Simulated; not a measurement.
# Ag (Fm-3m): further runs

The runs below take Ag through single point, equation of state, with LDA.

Program: an electronic-structure code. These are calculated values, not measurements. Logs are shortened: lines on timing, memory, paths and dates and some standing lists are left out, and cuts for length are marked.

**1. The structure**

The structure is cubic, space group Fm-3m (No. 225). Conventional cell: a = 4.085 Å, b = 4.085 Å, c = 4.085 Å, α = 90.00°, β = 90.00°, γ = 90.00°. Ag (site symmetry m-3m) has 12 Ag at 2.89 Å as nearest neighbours.

**2. Single point, LDA, 16.03 Å³/atom (volume scaled by 0.94)**

The input, input.yaml:

```yaml
crystal:
  lattice:
    - [0.0, 2.0010495236, 2.0010495236]
    - [2.0010495236, 0.0, 2.0010495236]
    - [2.0010495236, 2.0010495236, 0.0]
  atoms:
    - { symbol: Ag, position: [0.0, 0.0, 0.0] }
hamiltonian:
  xc: lda
  pseudopotentials: { kind: paw }
kpoints:
  mp_grid: { grid: [11, 11, 11] }
scf:
  occupations: { method: fermi_dirac, width: 0.05 }
output:
  forces: true
  stress: true
  eigenvalues: true
```

Potentials or basis: built-in PAW.

Launch:

```console
$ dft run input.yaml --threads 2 --pin off --max-ram 5120MiB --backend cpu --events-out ev --progress --plain --runs-dir out
```

Log:

```text
Warning: RAYON_NUM_THREADS=2 ignored (pool sized by the plan → 2); use --threads N
Engine: dft, aarch64-unknown-linux-gnu
Pseudopotentials: kind: paw
Pseudopotential: Ag, paw, valence charge 19, recommended cutoff 420 eV (normal), Ag.paw
Functional definition: SPW92
  exchange = slater_x
  correlation = pw_c
Crystal: 1 atoms, lattice volume = 16.025 Å³
Basis set: ecut = 420 eV, 331 PW (Γ)
Bands: 14, of which v1, the nominal top of the filled ones, is band 10 counted from 1 (9 counted from 0)
Symmetry: 48 space group operations
Space group: Fm-3m (ITA 225), of the structure as read, at distance tolerance 2.5e-5 Å
k-points: 56 of 1331
Non-local potential: Ag, projectors of the file, l = 0: 3, l = 1: 2, l = 2: 2, l = 3: 1
PAW form: soft (Blöchl's): semilocal exchange-correlation on the pseudo side does not see the compensation charge
PAW frozen core: Ag, regenerated for the run's functional, and the local potential with it (the file was generated under x = pbe(κ = 0.804, μ = 0.2195149727645171), c = pbe(β = 0.06672455060314922))
PAW one-centre angular grid: Ag, 590 points (default); XC on 64 Gauss nodes
Initial density: superposition of atomic densities (neutral atoms: chi_scale 0, normalization atom), corrected by the library's trained network
Initial wavefunctions: pseudopotential atomic-orbital guess
Functional: x = slater, c = lda
SCF iter   1: F=—  HF=-7458.167851 eV  |F-HF|=—  |Δ(HF+E_count)|=         —  Δρ=1.45e-2  dr2=2.82e-2  ethr=1.77e-3  ⟨swp⟩=4.6  Hψ=3958  notcnv=0
preconditioner: auto → none  [insulator: Δε(μ)=0.140 eV  Ē_g=16.709 eV  σ=0.050 eV  W_gap=0.60  n_scr=8 (ndim 8)  ℏωp=30.8 eV  f_vac=0.000  D(μ)=0.24/eV (n_scr^D=0)  ε∞_Penn≈4.4]
SCF iter   2: F=—  HF=-7458.160473 eV  |F-HF|=—  |Δ(HF+E_count)|=   7.38e-3  Δρ=7.08e-3  dr2=4.88e-3  ethr=1.49e-4  ⟨swp⟩=2.6  Hψ=1885  notcnv=0  defer=14
SCF iter   3: F=—  HF=-7458.158910 eV  |F-HF|=—  |Δ(HF+E_count)|=   1.56e-3  Δρ=2.08e-3  dr2=1.39e-4  ethr=2.57e-5  ⟨swp⟩=2.1  Hψ=1218  notcnv=0  defer=14
SCF iter   4: F=—  HF=-7458.158890 eV  |F-HF|=—  |Δ(HF+E_count)|=   2.02e-5  Δρ=8.82e-5  dr2=6.93e-7  ethr=7.33e-7  ⟨swp⟩=2.0  Hψ=874  notcnv=0  defer=14
SCF iter   5: F=—  HF=-7458.158859 eV  |F-HF|=—  |Δ(HF+E_count)|=   3.12e-5  Δρ=1.40e-5  dr2=1.66e-8  ethr=3.65e-9  ⟨swp⟩=2.1  Hψ=1082  notcnv=0  defer=14
SCF iter   6: F=-7458.158859 eV  HF=-7458.158859 eV  |F-HF|=1.64e-10  |Δ(HF+E_count)|=   2.46e-9  Δρ=1.67e-6  dr2=2.47e-10  ethr=8.73e-11  ⟨swp⟩=2.5  Hψ=2441  notcnv=0
SCF 1 converged in 6 iterations: F = -7458.158859 eV  dr2 = 2.47e-10
SCF converged after 6 iterations
Free energy (F): -7458.158859 eV
Harris-Foulkes:  -7458.158859 eV  (|F-HF|=1.64e-10)
Internal energy: -7458.156821 eV  (E = F + TS)
E sigma→0 (E₀):  -7458.157840 eV
Entropy (-TS):   -0.002038 eV (-2.038 meV/atom)
Fermi energy:    18.576573 eV
--- Per-component energies (eV) ---
  E_band       = -216.224586
  E_kinetic    = 528.267058
  E_local      = -2100.241755  (includes V_loc(G=0)·N_el)
  E_nonlocal   = 86.155555
  E_hartree    = 958.863641
  E_xc         = -184.315331
  E_vxc        = -235.435278  (∫ρ·V_xc dr)
  E_paw        = -3770.003547  (= ΣΔE_a)
  E_vpaw       = -412.698568  (= ΣTr[D̂ρ^β])
  E_aug_tail   = 0.000244  (compensation charges beyond the density's cutoff)
  E_ewald      = -2977.607493
  E_core_change = 0.724807  (= ΣΔE_core)
  E_smearing   = -0.002038  (= −TS)
  E_closure    = 0.000000  (closes the sum)
  Σ components = -7458.158859   (vs F -7458.158859, Δ=0.00e0)
--- Forces (eV/Å), atoms counted from 1 ---
  atom   1  Ag    -0.00000000     0.00000000     0.00000000
  max |Σ_I F_I| component: 6.57e-32 eV/Å
--- Stress (GPa, compression-positive) ---
       -0.445642       0.000000       0.000000
        0.000000      -0.445642      -0.000000
       -0.000000      -0.000000      -0.445642
  P = ⅓ Tr σ = -0.4456 GPa (-4.456 kbar)
--- Band table (eV; the first three rows and the last of 56) ---
  k-point 0: bands = ["-73.5168", "-36.9490", "-36.9490", "-36.9490", "10.0732", "13.4121", "13.4121", "13.4121", "14.5908", "14.5908", "34.4054", "38.2644", "38.2644", "38.2644"]
  k-point 1: bands = ["-73.5150", "-36.9660", "-36.9515", "-36.9515", "10.3429", "13.3478", "13.4888", "13.4888", "14.5625", "14.5625", "34.4646", "36.5249", "38.4346", "38.4346"]
  k-point 2: bands = ["-73.5100", "-37.0113", "-36.9583", "-36.9583", "11.0483", "13.2913", "13.6269", "13.6269", "14.5704", "14.5704", "32.5728", "35.3834", "38.7513", "38.7513"]
  k-point 55: bands = ["-73.4860", "-37.0967", "-37.0852", "-37.0265", "12.4055", "12.8628", "13.3319", "14.6006", "15.6531", "23.9606", "24.1369", "26.0548", "27.9956", "40.0243"]
```

It took 0.43 s on 2 threads of Arm Neoverse V2, shared host; peak memory 0.25 GiB.

What came out:

| Item | Value |
| --- | --- |
| Free energy | -7458.1589 eV |
| Pressure | -0.4 GPa |
| Band gap on the k mesh | none (metal or under the smearing width) |

Caveat: the PAW data sets come from PBE, with cores solved anew for the run's functional, which leaves a small shift of forces and pressure.

**3. Single point, LDA, 16.37 Å³/atom (volume scaled by 0.96)**

The input, input.yaml:

```yaml
crystal:
  lattice:
    - [0.0, 2.0151418859, 2.0151418859]
    - [2.0151418859, 0.0, 2.0151418859]
    - [2.0151418859, 2.0151418859, 0.0]
  atoms:
    - { symbol: Ag, position: [0.0, 0.0, 0.0] }
hamiltonian:
  xc: lda
  pseudopotentials: { kind: paw }
kpoints:
  mp_grid: { grid: [11, 11, 11] }
scf:
  occupations: { method: fermi_dirac, width: 0.05 }
output:
  forces: true
  stress: true
  eigenvalues: true
  write_density: true
  write_potential: true
  elf: true
  volumetric_format: npy
```

Potentials or basis: built-in PAW.

Launch:

```console
$ dft run input.yaml --threads 2 --pin off --max-ram 5120MiB --backend cpu --events-out ev --progress --plain --runs-dir out
```

Wall time 0.55 s (2 threads of Arm Neoverse V2, shared host); peak memory 0.25 GiB.

Results (log left out):

```
Free energy            : -7458.1549 eV
Pressure               : -3.2 GPa
Band gap on the k mesh : none (metal or under the smearing width)
```

Caveat: the PAW data sets come from PBE, with cores solved anew for the run's functional, which leaves a small shift of forces and pressure.

**4. Single point, LDA, 16.71 Å³/atom (volume scaled by 0.98)**

The input, input.yaml:

```yaml
crystal:
  lattice:
    - [0.0, 2.0290398554, 2.0290398554]
    - [2.0290398554, 0.0, 2.0290398554]
    - [2.0290398554, 2.0290398554, 0.0]
  atoms:
    - { symbol: Ag, position: [0.0, 0.0, 0.0] }
hamiltonian:
  xc: lda
  pseudopotentials: { kind: paw }
kpoints:
  mp_grid: { grid: [11, 11, 11] }
scf:
  occupations: { method: fermi_dirac, width: 0.05 }
output:
  forces: true
  stress: true
  eigenvalues: true
```

Launch:

```console
$ dft run input.yaml --threads 2 --pin off --max-ram 5120MiB --backend cpu --events-out ev --progress --plain --runs-dir out
```

Run time: 0.44 s. Hardware: 2 threads of Arm Neoverse V2, shared host; peak memory 0.25 GiB.

It converged, with:

| Property | Result |
| --- | --- |
| Free energy | -7458.1456 eV |
| Pressure | -5.6 GPa |
| Band gap on the k mesh | none (metal or under the smearing width) |

Caveat: the PAW data sets come from PBE, with cores solved anew for the run's functional, which leaves a small shift of forces and pressure.

**5. Single point, LDA, 17.05 Å³/atom**

The input, input.yaml:

```yaml
crystal:
  lattice:
    - [0.0, 2.04275, 2.04275]
    - [2.04275, 0.0, 2.04275]
    - [2.04275, 2.04275, 0.0]
  atoms:
    - { symbol: Ag, position: [0.0, 0.0, 0.0] }
hamiltonian:
  xc: lda
  pseudopotentials: { kind: paw }
kpoints:
  mp_grid: { grid: [11, 11, 11] }
scf:
  occupations: { method: fermi_dirac, width: 0.05 }
output:
  forces: true
  stress: true
  eigenvalues: true
  write_density: true
  write_potential: true
  elf: true
  volumetric_format: npy
```

Launch:

```console
$ dft run input.yaml --threads 2 --pin off --max-ram 5120MiB --backend cpu --events-out ev --progress --plain --runs-dir out
```

Run time: 0.56 s. Hardware: 2 threads of Arm Neoverse V2, shared host; peak memory 0.26 GiB.

It converged, with:

| Quantity | Value |
| --- | --- |
| Free energy | -7458.1315 eV |
| Pressure | -7.6 GPa |
| Band gap on the k mesh | none (metal or under the smearing width) |

Caveat: the PAW data sets come from PBE, with cores solved anew for the run's functional, which leaves a small shift of forces and pressure.

**6. Single point, LDA, 17.39 Å³/atom (volume scaled by 1.02)**

input.yaml, as its differences from that of step 5:

```diff
@@ -2,5 +2,5 @@
   lattice:
-    - [0.0, 2.04275, 2.04275]
-    - [2.04275, 0.0, 2.04275]
-    - [2.04275, 2.04275, 0.0]
+    - [0.0, 2.05627854, 2.05627854]
+    - [2.05627854, 0.0, 2.05627854]
+    - [2.05627854, 2.05627854, 0.0]
   atoms:
```

Potentials or basis: built-in PAW.

Launch:

```console
$ dft run input.yaml --threads 2 --pin off --max-ram 5120MiB --backend cpu --events-out ev --progress --plain --runs-dir out
```

It took 0.55 s on 2 threads of Arm Neoverse V2, shared host; peak memory 0.26 GiB.

It converged, with:

* Free energy: -7458.1135 eV
* Pressure: -9.3 GPa
* Band gap on the k mesh: none (metal or under the smearing width)

Caveat: the PAW data sets come from PBE, with cores solved anew for the run's functional, which leaves a small shift of forces and pressure.

**7. Single point, LDA, 17.73 Å³/atom (volume scaled by 1.04)**

input.yaml, as its differences from that of step 6:

```diff
@@ -2,5 +2,5 @@
   lattice:
-    - [0.0, 2.05627854, 2.05627854]
-    - [2.05627854, 0.0, 2.05627854]
-    - [2.05627854, 2.05627854, 0.0]
+    - [0.0, 2.0696313722, 2.0696313722]
+    - [2.0696313722, 0.0, 2.0696313722]
+    - [2.0696313722, 2.0696313722, 0.0]
   atoms:
```

Launch:

```console
$ dft run input.yaml --threads 2 --pin off --max-ram 5120MiB --backend cpu --events-out ev --progress --plain --runs-dir out
```

Wall time 0.55 s (2 threads of Arm Neoverse V2, shared host); peak memory 0.25 GiB.

It converged, with:

```yaml
Free_energy: -7458.0920 eV
Pressure: -10.8 GPa
Band_gap_on_the_k_mesh: none (metal or under the smearing width)
```

Caveat: the PAW data sets come from PBE, with cores solved anew for the run's functional, which leaves a small shift of forces and pressure.

**8. Single point, LDA, 18.07 Å³/atom (volume scaled by 1.06)**

The input, input.yaml:

```yaml
crystal:
  lattice:
    - [0.0, 2.082814093, 2.082814093]
    - [2.082814093, 0.0, 2.082814093]
    - [2.082814093, 2.082814093, 0.0]
  atoms:
    - { symbol: Ag, position: [0.0, 0.0, 0.0] }
hamiltonian:
  xc: lda
  pseudopotentials: { kind: paw }
kpoints:
  mp_grid: { grid: [11, 11, 11] }
scf:
  occupations: { method: fermi_dirac, width: 0.05 }
output:
  forces: true
  stress: true
  eigenvalues: true
```

Launch:

```console
$ dft run input.yaml --threads 2 --pin off --max-ram 5120MiB --backend cpu --events-out ev --progress --plain --runs-dir out
```

It took 0.6 s on 2 threads of Arm Neoverse V2, shared host; peak memory 0.26 GiB.

The run converged. Its results:

```
Free energy            : -7458.0676 eV
Pressure               : -12.1 GPa
Band gap on the k mesh : none (metal or under the smearing width)
```

Caveat: the PAW data sets come from PBE, with cores solved anew for the run's functional, which leaves a small shift of forces and pressure.

**9. Equation of state, LDA**

Potentials or basis: built-in PAW.

This step only gathers the single runs of the series.

Results:

```yaml
Equilibrium_volume: "15.98 Å³/atom (rough: see the caveat)"
Bulk_modulus: 142 GPa (rough)
```

Energy against volume, from the lowest point:
```
volume (Å³/atom)  energy (meV/atom)
          16.025               0.00
          16.366               3.93
          16.707              13.29
          17.048              27.33
          17.389              45.38
          17.730              66.86
          18.071              91.26
```

Caveat: the minimum lies near or beyond the end of the volumes run.
